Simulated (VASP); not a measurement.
# HfSiO4 (Hafnon) (I4_1/amd) in VASP: further runs

The runs below take HfSiO4 (Hafnon) through relaxation of cell and atoms, with PBE, PBE+D3(BJ), LDA.

All numbers are computed with VASP 6.6.1; they aren't measurements. Logs are shortened: lines on timing, memory, paths and dates and some standing lists are left out, and cuts for length are marked.

## 1. Starting point

It takes space group I4_1/amd (No. 141, tetragonal). Conventional cell: a = 6.618 Å, b = 6.618 Å, c = 6.004 Å, α = 90.00°, β = 90.00°, γ = 90.00°. Hf (site symmetry -4m2) has 8 O at 2.13 to 2.27 Å as nearest neighbours. Si (site symmetry -4m2) is surrounded by 4 O at 1.64 Å. O (site symmetry m) has 1 Si at 1.64 Å as nearest neighbours.

## 2. Relaxation of cell and atoms, PBE

The input, INCAR:

```
SYSTEM = HfSiO4
ALGO = Normal ; EDIFF = 1E-7
EDIFFG = -0.005 ; ENCUT = 600
GGA = PE ; IBRION = 2
ISIF = 3 ; ISMEAR = 0
KPAR = 4 ; LASPH = .True.
LCHARG = .False. ; LREAL = .False.
LWAVE = .False. ; NELM = 80
NSW = 90 ; PREC = Accurate
SIGMA = 0.03
```

The input, KPOINTS:

```
k-points
0
Gamma
  6 6 6
  0 0 0
```

The input, POSCAR:

```
HfSiO4                                  
1.0
   -3.3089102486      3.3089102486      3.0021499158
    3.3089102486     -3.3089102486      3.0021499158
    3.3089102486      3.3089102486     -3.0021499158
  Hf              Si              O             
     2     2     8
Direct
     0.7500000000000000    0.2500000000000000    0.5000000000000000
     0.0000000000000000    0.0000000000000000    0.0000000000000000
     0.2500000000000000    0.7500000000000000    0.5000000000000000
     0.5000000000000000    0.5000000000000000    0.0000000000000000
     0.1336077050048597    0.3183707805039092    0.8152369245009506
     0.0683707805039091    0.7531338560029586    0.6847630754990495
     0.5031338560029586    0.3183707805039092    0.1847630754990494
     0.0683707805039091    0.3836077050048597    0.3152369245009506
     0.6163922949951403    0.9316292194960909    0.6847630754990495
     0.6816292194960909    0.8663922949951403    0.1847630754990494
     0.2468661439970415    0.9316292194960909    0.3152369245009506
     0.6816292194960909    0.4968661439970414    0.8152369245009506
```

Potentials or basis: VASP PAW PBE potentials, release 64 (Hf_pv, Si, O).

Run with:

```
$ cat potpaw_PBE.64/Hf_pv/POTCAR potpaw_PBE.64/Si/POTCAR potpaw_PBE.64/O/POTCAR > POTCAR
$ mpirun -np 4 vasp_std > vasp.out
```

OUTCAR:

```text
SYSTEM = HfSiO4
   EDIFF = 1E-7
   EDIFFG = -0.005
   ENCUT = 600
   GGA = PE
   IBRION = 2
   ISIF = 3
   ISMEAR = 0
   LASPH = .True.
   LREAL = .False.
   NELM = 80
   NSW = 90
   PREC = Accurate

 ion  position               nearest neighbor table
   1  0.750  0.250  0.500-   5 2.13   7 2.13  10 2.13  12 2.13   9 2.27   6 2.27   8 2.27  11 2.27
                             3 3.00   3 3.00   2 3.63   2 3.63   2 3.63   2 3.63
   2  0.000  0.000  0.000-   6 2.13   8 2.13   9 2.13  11 2.13   7 2.27  10 2.27   5 2.27  12 2.27
                             4 3.00   4 3.00   1 3.63   1 3.63   1 3.63   1 3.63
   3  0.250  0.750  0.500-   6 1.64   8 1.64   9 1.64  11 1.64   1 3.00   1 3.00
   4  0.500  0.500  0.000-   5 1.64   7 1.64  10 1.64  12 1.64   2 3.00   2 3.00
   5  0.134  0.318  0.815-   4 1.64   1 2.13   2 2.27
   6  0.068  0.753  0.685-   3 1.64   2 2.13   1 2.27
   7  0.503  0.318  0.185-   4 1.64   1 2.13   2 2.27
   8  0.068  0.384  0.315-   3 1.64   2 2.13   1 2.27
   9  0.616  0.932  0.685-   3 1.64   2 2.13   1 2.27
  10  0.682  0.866  0.185-   4 1.64   1 2.13   2 2.27
  11  0.247  0.932  0.315-   3 1.64   2 2.13   1 2.27
  12  0.682  0.497  0.815-   4 1.64   1 2.13   2 2.27

  LATTYP: Found a body centered tetragonal cell.
 ALAT       =     6.6178204972
 C/A-ratio  =     0.9072926402

  Lattice vectors:

 A1 = (  -3.3089102486,   3.3089102486,   3.0021499158)
 A2 = (   3.3089102486,  -3.3089102486,   3.0021499158)
 A3 = (   3.3089102486,   3.3089102486,  -3.0021499158)

Analysis of symmetry for initial positions (statically):
=====================================================================
 Subroutine PRICEL returns:
 Original cell was already a primitive cell.

 Routine SETGRP: Setting up the symmetry group for a
 body centered tetragonal supercell.

 Subroutine GETGRP returns: Found 16 space group operations
 (whereof  8 operations were pure point group operations)
 out of a pool of 16 trial point group operations.

The static configuration has the point symmetry D_2d.
 The point group associated with its full space group is D_4h.

Analysis of symmetry for dynamics (positions and initial velocities):
=====================================================================
 Subroutine PRICEL returns:
 Original cell was already a primitive cell.

 Routine SETGRP: Setting up the symmetry group for a
 body centered tetragonal supercell.

 Subroutine GETGRP returns: Found 16 space group operations
 (whereof  8 operations were pure point group operations)
 out of a pool of 16 trial point group operations.

The dynamic configuration has the point symmetry D_2d.
 The point group associated with its full space group is D_4h.

 Subroutine INISYM returns: Found 16 space group operations
 (whereof  8 operations are pure point group operations),
 and found     1 'primitive' translations

----------------------------------------------------------------------------------------

                                     Primitive cell

  volume of cell :     131.4808

  direct lattice vectors                    reciprocal lattice vectors
    -3.308910249  3.308910249  3.002149916     0.000000000  0.151107151  0.166547312
     3.308910249 -3.308910249  3.002149916     0.151107151  0.000000000  0.166547312
     3.308910249  3.308910249 -3.002149916     0.151107151  0.151107151  0.000000000

  length of vectors
     5.559737241  5.559737241  5.559737241     0.224880809  0.224880809  0.213697782

  position of ions in fractional coordinates (direct lattice)
     0.750000000  0.250000000  0.500000000
     0.000000000  0.000000000  0.000000000
     0.250000000  0.750000000  0.500000000
     0.500000000  0.500000000  0.000000000
     0.133607705  0.318370781  0.815236925
     0.068370781  0.753133856  0.684763075
     0.503133856  0.318370781  0.184763075
     0.068370781  0.383607705  0.315236925
     0.616392295  0.931629219  0.684763075
     0.681629219  0.866392295  0.184763075
     0.246866144  0.931629219  0.315236925
     0.681629219  0.496866144  0.815236925

  ion indices of the primitive-cell ions
   primitive index   ion index
                 1           1
                 2           2
                 3           3
                 4           4
                 5           5
                 6           6
                 7           7
                 8           8
                 9           9
                10          10
                11          11
                12          12

----------------------------------------------------------------------------------------

 KPOINTS: k-points

Automatic generation of k-mesh.
 Grid dimensions read from file:
 generate k-points for:    6    6    6

 Generating k-lattice:

  Cartesian coordinates                     Fractional coordinates (reciprocal lattice)
     0.000000000  0.025184525  0.027757885     0.166666667  0.000000000  0.000000000
     0.025184525  0.000000000  0.027757885     0.000000000  0.166666667  0.000000000
     0.025184525  0.025184525  0.000000000     0.000000000  0.000000000  0.166666667

  Length of vectors
     0.037480135  0.037480135  0.035616297

  Shift w.r.t. Gamma in fractional coordinates (k-lattice)
     0.000000000  0.000000000  0.000000000

 Subroutine IBZKPT returns following result:
 ===========================================

 Found     30 irreducible k-points:

 Following reciprocal coordinates:
            Coordinates               Weight
  0.000000  0.000000  0.000000      1.000000
  0.166667  0.000000 -0.000000      8.000000
  0.333333  0.000000 -0.000000      8.000000
  0.500000  0.000000 -0.000000      4.000000
  0.166667  0.166667 -0.000000      8.000000
  0.333333  0.166667 -0.000000     16.000000
[... 16 lines left out ...]
 -0.333333 -0.333333  0.166667      8.000000
 -0.166667 -0.333333  0.166667      8.000000
 [... further k-points ...]
   k-points           NKPTS =     30   k-points in BZ     NKDIM =     30   number of bands    NBANDS=     45
   number of dos      NEDOS =    301   number of ions     NIONS =     12
   total plane-waves  NPLWV = 110592
   dimension x,y,z NGX =    48 NGY =   48 NGZ =   48
   dimension x,y,z NGXF=    96 NGYF=   96 NGZF=   96
   ions per type =               2   2   8
   NGX,Y,Z   is equivalent  to a cutoff of  14.35, 14.35, 14.35 a.u.
   NGXF,Y,Z  is equivalent  to a cutoff of  28.71, 28.71, 28.71 a.u.
 SYSTEM =  HfSiO4
   PREC   = accura    normal or accurate (medium, high low for compatibility)
   ISTART =      0    job   : 0-new  1-cont  2-samecut
   ICHARG =      2    charge: 1-file 2-atom 10-const
   ISPIN  =      1    spin polarized calculation?
   LNONCOLLINEAR =      F non collinear calculations
   LSORBIT =      F    spin-orbit coupling
   LASPH  =      T    aspherical Exc in radial PAW
   ENCUT  =  600.0 eV  44.10 Ry    6.64 a.u.  11.10 11.10 11.10*2*pi/ulx,y,z
   NELM   =     80;   NELMIN=  2; NELMDL= -5     # of ELM steps
   EDIFF  = 0.1E-06   stopping-criterion for ELM
   LREAL  =      F    real-space projection
   EDIFFG = -.5E-02   stopping-criterion for IOM
   NSW    =     90    number of steps for IOM
   IBRION =      2    ionic relax: 0-MD 1-quasi-New 2-CG
   NFREE  =      1    steps in history (QN), initial steepest desc. (CG)
   ISIF   =      3    stress and relaxation
   ISYM   =      2    0-nonsym 1-usesym 2-fastsym
   POTIM  = 0.5000    time-step for ionic-motion
   TEBEG  =    0.0;   TEEND  =   0.0 temperature during run
   PSTRESS=    0.0 pullay stress
   NELECT =      76.0000    total number of electrons
   NUPDOWN=      -1.0000    fix difference up-down
   EMIN   =  10.00;   EMAX   =-10.00  energy-range for DOS
   EFERMI =   0.00;   METHOD = LEGACY
   ISMEAR =     0;   SIGMA  =   0.03  broadening in eV -4-tet -1-fermi 0-gaus
   EFERMI_NEDOS =   21; number of points for ismear=-14 and -15
   IALGO  =     38    algorithm
   IMIX   =      4    mixing-type and parameters
     AMIX     =   0.40;   BMIX     =  1.00
     AMIX_MAG =   1.60;   BMIX_MAG =  1.00
  volume/ion in A,a.u.               =      10.96        73.94
  Fermi-wavevector in a.u.,A,eV,Ry     =   1.363720  2.577057 25.303198  1.859733
  Thomas-Fermi vector in A             =   2.490098
   LORBIT       =      0    0 simple, 1 ext, 2 COOP (PROOUT), +10 PAW based schemes
   GGA     = PE    functional components
   LHFCALC =     F    Hartree Fock is set to
   AEXX    =    0.0000 exact exchange contribution
   IVDW    =     0    specifies the selected vdW correction
   LEPSILON=     F    determine dielectric tensor
   LRPA    =     F    only Hartree local field effects (RPA)
 conjugate gradient relaxation of ions
 non-spin polarized calculation
 Gauss-broadening in eV      SIGMA  =   0.03
  energy-cutoff  :      600.00
  volume of cell :      131.48
 maximum number of plane-waves:      4428
 NGX is ok and might be reduce to    48
   NGX = 23   NGY = 23   NGZ = 23

 number of electron      76.0000008 magnetization

 Free energy of the ion-electron system (eV)
  ---------------------------------------------------
  ext. energy  EPLUGINS =         0.00000000
  ---------------------------------------------------
  free energy    TOTEN  =      -108.69208459 eV

  energy without entropy =     -108.69208459  energy(sigma->0) =     -108.69208459

 E-fermi :   3.3378     XC(G=0): -10.9921

 val. band max:        3.1362822979   @ k =   0.0000   0.0000   0.0000
 cond. band min:       8.4810541774   @ k =   0.3333   0.3333   0.1667
 fundamental gap:      5.3447718795
 Fermi energy:         3.3378278614

 k-point     1 :       0.0000    0.0000    0.0000
  band No.  band energies     occupation
      1     -26.2524      2.00000
      2     -26.2524      2.00000
      3     -26.1864      2.00000
      4     -26.1765      2.00000
      5     -26.0877      2.00000
      6     -26.0877      2.00000
[... 37 lines left out ...]
     44      10.1838      0.00000
     45      10.2684      0.00000
[... 1063 lines left out ...]
      5     -26.0873      2.00000
      6     -26.0825      2.00000
[... 37 lines left out ...]
     44      10.2251      0.00000
     45      10.9047      0.00000

 [... further k-points ...]
[... 5 lines left out ...]
  --------------------------------------------------------------------------------------
  -------------------------------------------------------------------------------------
  Total        0.0012333      0.0012333     -0.0239074      0.0000000      0.0000000      0.0000000
  in kB        0.0150289      0.0150289     -0.2913267      0.0000000      0.0000000      0.0000000
  external PRESSURE =      -0.0870897 kB  Pullay stress =       0.0000000 kB

 VOLUME and BASIS-vectors are now :
 -----------------------------------------------------------------------------
  energy-cutoff  :      600.00
  volume of cell :      131.48
      direct lattice vectors                 reciprocal lattice vectors
    -3.308910249  3.308910249  3.002149916     0.000000000  0.151107151  0.166547312
     3.308910249 -3.308910249  3.002149916     0.151107151  0.000000000  0.166547312
     3.308910249  3.308910249 -3.002149916     0.151107151  0.151107151  0.000000000

 POSITION                                       TOTAL-FORCE (eV/Angst)
 -----------------------------------------------------------------------------------
      0.00000      3.30891      1.50107        -0.000000      0.000000      0.000000
      0.00000      0.00000      0.00000        -0.000000      0.000000      0.000000
      3.30891      0.00000      1.50107        -0.000000      0.000000      0.000000
      0.00000      0.00000      3.00215        -0.000000      0.000000      0.000000
      3.30891      2.08618     -1.09056        -0.000000      0.003398      0.002921
      4.53164      0.00000      0.41052        -0.003398      0.000000      0.002921
     -0.00000      1.22273      1.91159        -0.000000     -0.003398      0.002921
      2.08618      0.00000      0.41052         0.003398      0.000000      0.002921
      3.30891      1.22273      2.59163        -0.000000     -0.003398     -0.002921
      1.22273     -0.00000      4.09271        -0.003398      0.000000     -0.002921
      3.30891     -1.22273      2.59163        -0.000000      0.003398     -0.002921
      2.08618      3.30891      1.09056         0.003398      0.000000     -0.002921
 -----------------------------------------------------------------------------------
    total drift:                               -0.000000     -0.000000      0.000000

  FREE ENERGIE OF THE ION-ELECTRON SYSTEM (eV)
  ---------------------------------------------------
  free  energy   TOTEN  =      -108.6920845886 eV

  energy  without entropy=     -108.6920845886  energy(sigma->0) =     -108.69208459

 reached required accuracy - stopping structural energy minimisation
```

Run time: 72 s. Hardware: 4 MPI ranks of Intel Xeon Platinum 8488C (Sapphire Rapids), shared host; peak memory 0.44 GiB.

What came out:

| Property | Result |
| --- | --- |
| Free energy | -108.6921 eV |
| Pressure after relaxing | 0.0 GPa |
| Largest force after relaxing | 0.004 eV/Å |
| Band gap on the k mesh | 5.34 eV, indirect (least direct gap 5.68 eV) |

Forces on the atoms (eV/Å):
```
Hf   0.000  0.000  0.000
Hf   0.000  0.000  0.000
Si   0.000  0.000  0.000
Si   0.000  0.000  0.000
O    0.000  0.003  0.003
O   -0.003  0.000  0.003
O    0.000 -0.003  0.003
O    0.003  0.000  0.003
O    0.000 -0.003 -0.003
O   -0.003  0.000 -0.003
O    0.000  0.003 -0.003
O    0.003  0.000 -0.003
```

Final structure:
```yaml
crystal:
  lattice:
    - [-3.30891, 3.30891, 3.00215]
    - [3.30891, -3.30891, 3.00215]
    - [3.30891, 3.30891, -3.00215]
  atoms:
    - { symbol: Hf, position: [0.75000, 0.25000, 0.50000] }
    - { symbol: Hf, position: [0.00000, 0.00000, 0.00000] }
    - { symbol: Si, position: [0.25000, 0.75000, 0.50000] }
    - { symbol: Si, position: [0.50000, 0.50000, 0.00000] }
    - { symbol: O, position: [0.13361, 0.31837, 0.81524] }
    - { symbol: O, position: [0.06837, 0.75313, 0.68476] }
    - { symbol: O, position: [0.50313, 0.31837, 0.18476] }
    - { symbol: O, position: [0.06837, 0.38361, 0.31524] }
    - { symbol: O, position: [0.61639, 0.93163, 0.68476] }
    - { symbol: O, position: [0.68163, 0.86639, 0.18476] }
    - { symbol: O, position: [0.24687, 0.93163, 0.31524] }
    - { symbol: O, position: [0.68163, 0.49687, 0.81524] }
```

Caveat: the relaxation stopped at its first step, so nothing moved; spin-orbit coupling is left out, which moves the levels of the heavy elements. A k mesh can miss the band edges.

(Continued in part 2 of 3.)
